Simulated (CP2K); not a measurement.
# C (Fd-3m) in CP2K: a series of runs

The runs below take C through single point, relaxation of cell and atoms, with PBE, PBE+D3(BJ), PBE+D4.

All numbers are computed with CP2K 2026.2; they aren't measurements. Logs are shortened: lines on timing, memory, paths and dates and some standing lists are left out, and cuts for length are marked.

## Step 1: The crystal as given

It takes space group Fd-3m (No. 227, cubic). Conventional cell: a = 3.567 Å, b = 3.567 Å, c = 3.567 Å, α = 90.00°, β = 90.00°, γ = 90.00°. Around C (site symmetry -43m) lie 4 C at 1.54 Å.

This isn't the form of C at room conditions, which is graphite.

## Step 2: Single point, PBE

File c_scf.inp:

```
&GLOBAL
  PROJECT c_scf
  RUN_TYPE ENERGY_FORCE
  PRINT_LEVEL LOW
&END GLOBAL
&FORCE_EVAL
  METHOD QS
  STRESS_TENSOR ANALYTICAL
  &DFT
    BASIS_SET_FILE_NAME BASIS_MOLOPT_UZH
    POTENTIAL_FILE_NAME POTENTIAL_UZH
    &MGRID
      CUTOFF 450
      REL_CUTOFF 60
      NGRIDS 4
    &END MGRID
    &QS
      METHOD GPW
      EPS_DEFAULT 1.0E-10
    &END QS
    &KPOINTS
      SCHEME MONKHORST-PACK 13 13 13
      GAMMA_CENTERED T
      SYMMETRY T
      SYMMETRY_BACKEND SPGLIB
    &END KPOINTS
    &SCF
      SCF_GUESS ATOMIC
      EPS_SCF 1.0E-6
      MAX_SCF 100
      ADDED_MOS 10
      CHOLESKY OFF
      EPS_EIGVAL 1.0E-7
      &DIAGONALIZATION ON
        ALGORITHM STANDARD
      &END DIAGONALIZATION
      &MIXING ON
        METHOD BROYDEN_MIXING
        ALPHA 0.4
        BETA 1.5
        NBUFFER 8
      &END MIXING
      &SMEAR ON
        METHOD GAUSSIAN
        SIGMA [eV] 0.024
      &END SMEAR
    &END SCF
    &XC
      &XC_FUNCTIONAL PBE
      &END XC_FUNCTIONAL
    &END XC
    &PRINT
      &KPOINTS ON
      &END KPOINTS
      &MULLIKEN ON
      &END MULLIKEN
      &MO ON
        ENERGIES T
        OCCUPATION_NUMBERS T
        &EACH
          QS_SCF 0
        &END EACH
        ADD_LAST NUMERIC
      &END MO
    &END PRINT
  &END DFT
  &SUBSYS
    &CELL
      ABC 2.5220660407 2.5220660408 2.5220660407
      ALPHA_BETA_GAMMA 59.9999999986 59.9999999991 59.9999999994
      PERIODIC XYZ
    &END CELL
    &COORD
      SCALED
      C   0.7500000000 0.7500000000 0.7500000000
      C   0.5000000000 0.5000000000 0.5000000000
    &END COORD
    &KIND C
      BASIS_SET TZVP-MOLOPT-PBE-GTH-q4
      POTENTIAL GTH-PBE-q4
    &END KIND
    &PRINT
      &ATOMIC_COORDINATES ON
      &END ATOMIC_COORDINATES
      &CELL ON
      &END CELL
    &END PRINT
  &END SUBSYS
  &PRINT
    &FORCES ON
    &END FORCES
    &STRESS_TENSOR ON
    &END STRESS_TENSOR
  &END PRINT
&END FORCE_EVAL
```

Potentials or basis: POTENTIAL_UZH C GTH-PBE-q4; TZVP-MOLOPT-PBE-GTH basis.

On the command line:

```sh
> OMP_NUM_THREADS=1 cp2k.psmp -i c_scf.inp -o c_scf.out
```

c_scf.out:

```text

 CP2K| version string:                                       CP2K version 2026.2
 CP2K| Input file name                                                 c_scf.inp

 GLOBAL| Force Environment number                                              1
 GLOBAL| Basis set file name                                    BASIS_MOLOPT_UZH
 GLOBAL| Potential file name                                       POTENTIAL_UZH
 GLOBAL| MM Potential file name                                     MM_POTENTIAL
 GLOBAL| Coordinate file name                                      __STD_INPUT__
 GLOBAL| Method name                                                        CP2K
 GLOBAL| Project name                                                      c_scf
 GLOBAL| Run type                                                   ENERGY_FORCE
 GLOBAL| FFT library                                                       FFTW3
[... 6 lines left out ...]
 GLOBAL| Total number of message passing processes                             1
 GLOBAL| Number of threads for this process                                    1
 GLOBAL| CPU model name                                                  UNKNOWN

 CELL| Volume [angstrom^3]:                                            11.343690
 CELL| Vector a [angstrom]:       2.522     0.000     0.000   |a| =     2.522066
 CELL| Vector b [angstrom]:       1.261     2.184     0.000   |b| =     2.522066
 CELL| Vector c [angstrom]:       1.261     0.728     2.059   |c| =     2.522066
 CELL| Angle (b,c), alpha [degree]:                                    60.000000
 CELL| Angle (a,c), beta  [degree]:                                    60.000000
 CELL| Angle (a,b), gamma [degree]:                                    60.000000
 CELL| Numerically orthorhombic:                                              NO
 CELL| Periodicity                                                           XYZ

 CELL_REF| Volume [angstrom^3]:                                        11.343690
 CELL_REF| Vector a [angstrom     2.522     0.000     0.000   |a| =     2.522066
 CELL_REF| Vector b [angstrom     1.261     2.184     0.000   |b| =     2.522066
 CELL_REF| Vector c [angstrom     1.261     0.728     2.059   |c| =     2.522066
 CELL_REF| Angle (b,c), alpha [degree]:                                60.000000
 CELL_REF| Angle (a,c), beta  [degree]:                                60.000000
 CELL_REF| Angle (a,b), gamma [degree]:                                60.000000
 CELL_REF| Numerically orthorhombic:                                          NO
 CELL_REF| Periodicity                                                       XYZ
[... 9 lines left out ...]
 TOTAL NUMBERS AND MAXIMUM NUMBERS

  Total number of            - Atomic kinds:                                   1
                             - Atoms:                                          2
                             - Shell sets:                                     2
                             - Shells:                                        14
                             - Primitive Cartesian functions:                 10
                             - Cartesian basis functions:                     36
                             - Spherical basis functions:                     34

[... 121 lines left out ...]
  Self energy of the core charge distribution:                -26.66343361667065
  Core Hamiltonian energy:                                      8.43947286419203
  Hartree energy:                                              10.40114877636063
  Exchange-correlation energy:                                 -3.55682457832603
  Smearing free energy correction:                              0.00000000000000
  Fermi energy:                                                 0.52179635277788

  Total energy:                                               -11.37963653055794
  Total energy (extrapolated to sigma->0):                    -11.37963653055794

 MO| EIGENVALUES AND OCCUPATION NUMBERS FOR K POINT 1
 MO|
 MO|  Index      Eigenvalue [a.u.]        Eigenvalue [eV]             Occupation
 MO|      1              -0.174077              -4.736877               2.000000
 MO|      2              -0.060462              -1.645266               2.000000
 MO|      3               0.313850               8.540288               2.000000
 MO|      4               0.313850               8.540288               2.000000
 MO|      5               0.740624              20.153414               0.000000
 MO|      6               0.740624              20.153416               0.000000
 MO|      7               0.751013              20.436100               0.000000
 MO|      8               1.036573              28.206596               0.000000
 MO|      9               1.235970              33.632452               0.000000
 MO|     10               1.452566              39.526337               0.000000
 MO|     11               1.639911              44.624248               0.000000
 MO|     12               1.639912              44.624265               0.000000
 MO|     13               2.051795              55.832191               0.000000
[... 263 lines left out ...]
 MO|      4               0.318650               8.670920               2.000000
 MO|      5               0.741354              20.173263               0.000000
 MO|      6               0.744507              20.259076               0.000000
 MO|      7               0.769859              20.948932               0.000000
 MO|      8               1.018815              27.723354               0.000000
 MO|      9               1.219267              33.177941               0.000000
 MO|     10               1.454149              39.569405               0.000000
 MO|     11               1.526650              41.542254               0.000000
 MO|     12               1.694835              46.118793               0.000000
 MO|     13               2.095048              57.009161               0.000000
 MO|     14               2.170164              59.053168               0.000000
 MO| Sum:                                                               8.000000
 MO| E(Fermi):            0.521796 a.u.         14.198801 eV
 MO| Band gap:            0.422703 a.u.         11.502343 eV

 [... the levels of further k-points ...]

 !-----------------------------------------------------------------------------!
                     Mulliken Population Analysis

 #  Atom  Element  Kind  Atomic population                           Net charge
       1     C        1          4.000000                              0.000000
       2     C        1          4.000000                              0.000000
 # Total charge                              8.000000                  0.000000

 !-----------------------------------------------------------------------------!

 ENERGY| Total FORCE_EVAL ( QS ) energy [hartree]            -11.379635724147610

 FORCES| Atomic forces [hartree/bohr]
 FORCES|   Atom     x               y               z               |f|
 FORCES|      1  8.46239220E-09 -4.43756357E-08 -1.92775544E-08   4.91165270E-08
 FORCES|      2 -8.46238951E-09  4.43756381E-08  1.92775613E-08   4.91165314E-08
 FORCES| Sum     2.69132924E-15  2.38731959E-15  6.81874503E-15
 FORCES| Total atomic force                                       7.70959349E-15

 STRESS| Analytical stress tensor [bar]
 STRESS|                        x                   y                   z
 STRESS|      x        3.81527967036E+04   2.02373549891E-02   4.57740486163E-02
 STRESS|      y        2.02373549891E-02   3.81525144761E+04   1.61003799216E+00
 STRESS|      z        4.57740486163E-02   1.61003799216E+00   3.81521611015E+04
 STRESS| 1/3 Trace                                             3.81524907604E+04
 STRESS| Determinant                                           5.55352443086E+13

 STRESS| Eigenvectors and eigenvalues of the analytical stress tensor [bar]
 STRESS|                        1                   2                   3
 STRESS| Eigenvalues   3.81507178811E+04   3.81527951170E+04   3.81539592832E+04
 STRESS|      x          -0.009902376035      0.999181710755      0.039215454105
 STRESS|      y          -0.667289013216     -0.035810895939      0.743937465499
 STRESS|      z           0.744733050019     -0.018801293143      0.667097590751
```

Run time: 58 s. Hardware: 1 thread of Arm Neoverse V2, shared host; peak memory 0.22 GiB.

What came out:

```yaml
Free_energy: -309.6556 eV
Pressure: 3.8 GPa
Band_gap_on_the_k_mesh: 4.54 eV, indirect (least direct gap 5.69 eV)
```

Caveat: an odd mesh through Γ misses points on the zone boundary, where band edges often lie; the basis of atomic orbitals isn't converged, which shifts pressures, moduli and gaps.

## Step 3: Single point, PBE

c_scf.inp, as its differences from that of step 2:

```diff
@@ -14,3 +14,3 @@
       REL_CUTOFF 60
-      NGRIDS 4
+      NGRIDS 5
     &END MGRID
@@ -44,3 +44,3 @@
         METHOD GAUSSIAN
-        SIGMA [eV] 0.024
+        SIGMA [eV] 0.026000000000000002
       &END SMEAR
@@ -48,3 +48,7 @@
     &XC
-      &XC_FUNCTIONAL PBE
+      &XC_FUNCTIONAL
+        &GGA_X_PBE
+        &END GGA_X_PBE
+        &GGA_C_PBE
+        &END GGA_C_PBE
       &END XC_FUNCTIONAL
```

Potentials or basis: POTENTIAL_UZH C GTH-PBE-q4; TZVP-MOLOPT-PBE-GTH basis.

On the command line:

```sh
> OMP_NUM_THREADS=1 cp2k.psmp -i c_scf.inp -o c_scf.out
```

c_scf.out:

```text

 CP2K| version string:                                       CP2K version 2026.2
 CP2K| Input file name                                                 c_scf.inp

 GLOBAL| Force Environment number                                              1
 GLOBAL| Basis set file name                                    BASIS_MOLOPT_UZH
 GLOBAL| Potential file name                                       POTENTIAL_UZH
 GLOBAL| MM Potential file name                                     MM_POTENTIAL
 GLOBAL| Coordinate file name                                      __STD_INPUT__
 GLOBAL| Method name                                                        CP2K
 GLOBAL| Project name                                                      c_scf
 GLOBAL| Run type                                                   ENERGY_FORCE
 GLOBAL| FFT library                                                       FFTW3
[... 6 lines left out ...]
 GLOBAL| Total number of message passing processes                             1
 GLOBAL| Number of threads for this process                                    1
 GLOBAL| CPU model name                                                  UNKNOWN

 CELL| Volume [angstrom^3]:                                            11.343690
 CELL| Vector a [angstrom]:       2.522     0.000     0.000   |a| =     2.522066
 CELL| Vector b [angstrom]:       1.261     2.184     0.000   |b| =     2.522066
 CELL| Vector c [angstrom]:       1.261     0.728     2.059   |c| =     2.522066
 CELL| Angle (b,c), alpha [degree]:                                    60.000000
 CELL| Angle (a,c), beta  [degree]:                                    60.000000
 CELL| Angle (a,b), gamma [degree]:                                    60.000000
[... 448 lines left out ...]
 MO|     11               1.526650              41.542258               0.000000
 MO|     12               1.694835              46.118796               0.000000
 MO|     13               2.095048              57.009166               0.000000
 MO|     14               2.170164              59.053172               0.000000
 MO| Sum:                                                               8.000000
 MO| E(Fermi):            0.521797 a.u.         14.198805 eV
 MO| Band gap:            0.422703 a.u.         11.502342 eV

 [... the levels of further k-points ...]

 !-----------------------------------------------------------------------------!
                     Mulliken Population Analysis

 #  Atom  Element  Kind  Atomic population                           Net charge
       1     C        1          4.000000                              0.000000
       2     C        1          4.000000                              0.000000
 # Total charge                              8.000000                  0.000000

 !-----------------------------------------------------------------------------!

 ENERGY| Total FORCE_EVAL ( QS ) energy [hartree]            -11.379634300121948

 FORCES| Atomic forces [hartree/bohr]
 FORCES|   Atom     x               y               z               |f|
 FORCES|      1  8.46238324E-09 -4.43755497E-08 -1.92775015E-08   4.91164270E-08
 FORCES|      2 -8.46237933E-09  4.43755513E-08  1.92775087E-08   4.91164307E-08
 FORCES| Sum     3.91298940E-15  1.66466453E-15  7.12177552E-15
 FORCES| Total atomic force                                       8.29471401E-15

 STRESS| Analytical stress tensor [bar]
 STRESS|                        x                   y                   z
 STRESS|      x        3.81535178765E+04   2.02381758054E-02   4.57747666409E-02
 STRESS|      y        2.02381758054E-02   3.81532356472E+04   1.61004001198E+00
 STRESS|      z        4.57747666409E-02   1.61004001198E+00   3.81528822726E+04
 STRESS| 1/3 Trace                                             3.81532119321E+04
 STRESS| Determinant                                           5.55383936077E+13

 STRESS| Eigenvectors and eigenvalues of the analytical stress tensor [bar]
 STRESS|                        1                   2                   3
 STRESS| Eigenvalues   3.81514390502E+04   3.81535162898E+04   3.81546804563E+04
 STRESS|      x          -0.009902350198      0.999181674565      0.039216382718
 STRESS|      y          -0.667289054156     -0.035811569070      0.743937396375
 STRESS|      z           0.744733013680     -0.018801934307      0.667097613248
```

Run time: 60 s. Hardware: 1 thread of Arm Neoverse V2, shared host; peak memory 0.22 GiB.

Results:

```
Free energy            : -309.6556 eV
Pressure               : 3.8 GPa
Band gap on the k mesh : 4.54 eV, indirect (least direct gap 5.69 eV)
```

Levels at points of the mesh, in eV from the valence-band top:
| k point | band 1 | band 2 | band 3 | band 4 | band 5 | band 6 | band 7 | band 8 | band 9 |
| --- | --- | --- | --- | --- | --- | --- | --- | --- | --- |
| (0.00, 0.00, 0.00) | -21.51 | 0.00 | 0.00 | 0.00 | 5.69 | 5.69 | 5.69 | 13.87 | 19.89 |

Caveat: an odd mesh through Γ misses points on the zone boundary, where band edges often lie; the basis of atomic orbitals isn't converged, which shifts pressures, moduli and gaps.

## Step 4: Single point, PBE

c_scf.inp, as its differences from that of step 3:

```diff
@@ -44,3 +44,3 @@
         METHOD GAUSSIAN
-        SIGMA [eV] 0.026000000000000002
+        SIGMA [eV] 0.027000000000000003
       &END SMEAR
@@ -68,2 +68,7 @@
       &END MO
+      &LOWDIN ON
+      &END LOWDIN
+      &HIRSHFELD ON
+        SHAPE_FUNCTION DENSITY
+      &END HIRSHFELD
     &END PRINT
```

On the command line:

```sh
> OMP_NUM_THREADS=1 cp2k.psmp -i c_scf.inp -o c_scf.out
```

Run time: 61 s. Hardware: 1 thread of Arm Neoverse V2, shared host; peak memory 0.22 GiB.

It converged, with:

| Quantity | Value |
| --- | --- |
| Free energy | -309.6556 eV |
| Pressure | 3.8 GPa |
| Band gap on the k mesh | 4.54 eV, indirect (least direct gap 5.69 eV) |

Levels at points of the mesh, in eV from the valence-band top:
```
           k point  band 2  band 3  band 4  band 5  band 6  band 7
(0.00, 0.00, 0.00)    0.00    0.00    0.00    5.69    5.69    5.69
```

Caveat: an odd mesh through Γ misses points on the zone boundary, where band edges often lie; the basis of atomic orbitals isn't converged, which shifts pressures, moduli and gaps.

(Part 1 of 2 ends here.)
